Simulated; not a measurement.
**5 guesses for ZrSi and where they end**

Computed with DFT PBE, scalar-relativistic, plane waves, PAW. Settings: cutoff 420 eV, Γ-centred meshes spaced at most about 0.3 Å⁻¹, and about 0.25 Å⁻¹ or finer for metals (2π included), Gaussian smearing. No spin polarisation in the final relaxations.

Each guess was relaxed in cell and atoms at zero pressure, within the symmetry of its start. All energies are static (0 K, no zero-point motion). Coordination counts Si atoms around Zr (those within 1.25 times the shortest such distance or 1.15 times the sum of covalent radii).

```tsv
guess	made from	start group	V start (Å³/atom)	end group	V end (Å³/atom)	coordination at the end	gap on mesh (eV)	E over the lowest end (meV/atom)
1	WN type	Fm-3m	13.0	?	?	?	?	?
2	random cell	P6/mmm	19.7	P6/mmm	21.1	Zr 2	0	1407
3	WC type	P-6m2	13.0	P-6m2	18.7	Zr 6	0	548
4	random cell	I4/mmm	17.3	P4/mmm	21.7	Zr 4	0	1011
5	a cell as deposited in COD	Cmcm	17.5	Cmcm (CrB)	17.7	Zr 7	0	0
```

Guess 1 as it starts:

```cif
data_structure
_symmetry_space_group_name_H-M 'Fm-3m'
_symmetry_Int_Tables_number 225
_cell_length_a 4.7023
_cell_length_b 4.7023
_cell_length_c 4.7023
_cell_angle_alpha 90.000
_cell_angle_beta 90.000
_cell_angle_gamma 90.000
_cell_volume 103.97
loop_
_atom_site_label
_atom_site_type_symbol
_atom_site_symmetry_multiplicity
_atom_site_Wyckoff_symbol
_atom_site_fract_x
_atom_site_fract_y
_atom_site_fract_z
_atom_site_occupancy
Zr1 Zr 4 b 0.50000 0.00000 0.00000 1
Si1 Si 4 a 0.00000 0.00000 0.00000 1
```

**Question.** Predict the end of this guess and its energy over the lowest end.

**Answer.** It ends in the rock salt type, space group Fm-3m (No. 225), with a = 5.396 Å, 19.6 Å³/atom and no gap. It lies 242 meV/atom over the lowest end, above guess 5 and below guess 3. Counting Si atoms around Zr, this end has Zr 6 and the lowest (guess 5) has Zr 7. The lowest (guess 5) holds Si–Si chains (shortest 2.45 Å); in this end the shortest Si–Si distance is 3.82 Å.

```xyz
2
Lattice="0.0000 2.6982 2.6982 2.6982 0.0000 2.6982 2.6982 2.6982 0.0000" Properties=species:S:1:pos:R:3 pbc="T T T"
Zr    2.6982    2.6982    2.6982
Si    0.0000    0.0000    0.0000
```

The zero of energy is the elements' standard structures at the same level; no fitted shifts are applied.

**Question.** Is the lowest end bound against the elements?

**Answer.** Yes: its formation energy is −0.95 eV/atom. It lies below the elements, which doesn't yet make it stable against other compounds or structures.

A magnetic state wasn't ruled out in cells without spin, among them P-6m2. Cells relaxed within their symmetry can be saddle points. Some types were kept out of the candidates beforehand, so the set may lack a known form.

The CrB-type end is favoured because it combines close Zr–Si contact with Si–Si bonding. Its shortest Si–Si distance, 2.45 Å, is only slightly longer than a normal single bond, whereas at 3.82 Å in rock salt such bonding is essentially lost. Zirconium is not electropositive enough to turn silicon into an isolated, closed-shell anion, so silicon gains by catenation, while Zr d–Si p hybridisation probably supplies much of the remaining cohesion.

Energy broadly rises as the Zr coordination falls, but the count can't separate rock salt from the WC type, both with Zr 6. Density is no substitute: the WC-type end is denser than rock salt yet higher in energy. Set against the formation energy of −0.95 eV/atom, the rock salt and WC-type ends are also bound against the elements, while the P4/mmm and P6/mmm ends are not. The ranking doesn't settle the ground state, since the FeB type, a known form of ZrSi with similar silicon chains, is not among the ends.

Time and hardware: 5 of the runs behind this (PBE cell relaxation; inputs of 2 to 4 atoms) took 7.3 to 69 s of wall time each (median 17 s), on one thread of AMD EPYC 9R45 (Zen 5). Launch command: `dft run input.yaml --threads 1 --pin off --max-ram 2560MiB --backend cpu --events-out ev --progress --plain --runs-dir out`. The hosts were shared, so the times are rough. The program was a development build.
